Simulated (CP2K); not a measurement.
**InTe: single point with PBE**

InTe:

```
Te In
1.0
     4.35578    0.00000    0.00000
     2.17789    3.77221    0.00000
     2.17789    1.25740    3.55648
Te In
1 1
Cartesian
  4.3624 2.5268 1.7520
  -0.0140 -0.0392 0.0179
```

The cell isn't the ideal one: atoms moved at random, drawn with an rms of 0.05 Å.

```json
{"Program": "CP2K 2026.2", "Task": "single point", "Functional": "PBE", "Potentials or basis": "POTENTIAL_UZH Te GTH-PBE-q6, In GTH-PBE-q13; TZVP-MOLOPT-PBE-GTH basis", "Density cutoff": "6123 eV", "k mesh": "8 × 8 × 8", "Occupations": "fermi-dirac, width 0.05 eV", "Spin": "no spin polarisation"}
```

- Pressure: 3.5 GPa
- Largest force: 0.145 eV/Å
- Band gap on the k mesh: none (metal or under the smearing width)
- Mulliken charges: Te -0.06; In +0.06 e
- Hirshfeld charges: Te -0.13; In +0.13 e

Forces on the atoms (eV/Å):
```
Te  -0.044 -0.105  0.091
In   0.044  0.104 -0.091
```

Stress tensor (GPa, compression positive):
```
 3.51  0.06 -0.08
 0.06  3.42 -0.07
-0.08 -0.07  3.46
```

Levels at points of the mesh, in eV from the Fermi level:
```csv
k point,band 5,band 6,band 7,band 8,band 9,band 10,band 11,band 12,band 13,band 14
"(0.00, 0.00, 0.00)",-14.86,-12.74,-2.35,-1.75,-1.74,-1.73,5.23,5.27,5.39,5.60
"(0.00, 0.00, 0.50)",-14.83,-11.56,-7.11,-1.50,-1.48,1.00,1.85,1.87,2.09,9.08
"(0.00, 0.50, 0.00)",-14.83,-11.57,-7.11,-1.49,-1.48,0.99,1.85,1.86,2.10,9.07
"(0.00, 0.50, 0.50)",-14.82,-10.95,-5.40,-4.15,-3.39,-3.37,2.66,6.96,6.97,8.04
"(0.50, 0.00, 0.00)",-14.83,-11.56,-7.12,-1.49,-1.49,1.01,1.86,1.87,2.09,9.09
"(0.50, 0.00, 0.50)",-14.82,-10.95,-5.40,-4.14,-3.39,-3.38,2.67,6.96,6.97,8.04
"(0.50, 0.50, 0.00)",-14.82,-10.95,-5.43,-4.11,-3.39,-3.39,2.68,6.95,6.96,8.05
"(0.50, 0.50, 0.50)",-14.83,-11.56,-7.12,-1.50,-1.49,1.01,1.86,1.87,2.09,9.09
```

It took 72 s on 1 thread of Arm Neoverse V1, with other jobs on the host, peak memory 0.39 GiB.

Caveat: Mulliken charges move with the basis; the basis of atomic orbitals isn't converged, which shifts pressures, moduli and gaps. The run has no spin-orbit coupling, so splittings on Te are missing.
